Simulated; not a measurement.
InGaP2: the effect of functional

Crystal: InGaP2.

```
In Ga P
1.0
     2.06713    1.19346    6.76446
    -2.06713    1.19346    6.76446
     0.00000   -2.38692    6.76446
In Ga P
1 1 2
Cartesian
  0.0000 0.0000 10.1417
  0.0000 0.0000 20.2889
  0.0000 0.0000 7.5094
  0.0000 0.0000 17.8668
```

The cell comes from a database or a generator and needn't be the stable form of this composition.

The cell isn't the ideal one: volume scaled by 1.06.

Alike in all runs:

```yaml
Program: an electronic-structure code
Task: single point
Potentials_or_basis: built-in PAW
k_mesh: 8 × 8 × 8
Occupations: fermi-dirac, width 0.05 eV
Spin: no spin polarisation
```

```tsv
functional	cutoff	gap on the mesh (eV)	pressure (GPa)	largest force (eV/Å)
LDA	420 eV (not typed: the program's choice for these potentials)	none	-7.3	0.11
PBEsol	420 eV (not typed: the program's choice for these potentials)	?	?	?
r2SCAN	500 eV (not typed: the program's choice for these potentials)	0.61	-5.4	0.12
```

Q: What does the run with functional PBEsol give?

A: gap on the mesh 0.17 eV; pressure -5.7 GPa; largest force 0.09 eV/Å.

Caveats: the PAW data sets come from PBE, with cores solved anew for the run's functional, which leaves a small shift of forces and pressure; spin-orbit coupling is left out, which moves the levels of the heavy elements (some runs).

A k mesh can miss the band edges.

A gap of «none» marks a metal or a gap under the smearing width.

Runs at the PBE level aren't shown here.

Wall-clock times with 4 atoms in the input: LDA single point, 8 s; PBEsol single point, 8 s; r2SCAN single point, 18 s. They ran on one thread of Intel Xeon at 2.3 GHz. Launch command: `dft run input.yaml --threads 1 --pin off --max-ram 3584MiB --backend cpu --events-out ev --progress --plain --runs-dir out`. This isn't a like-for-like benchmark. The hosts were shared, so the times are rough. The program was a development build.
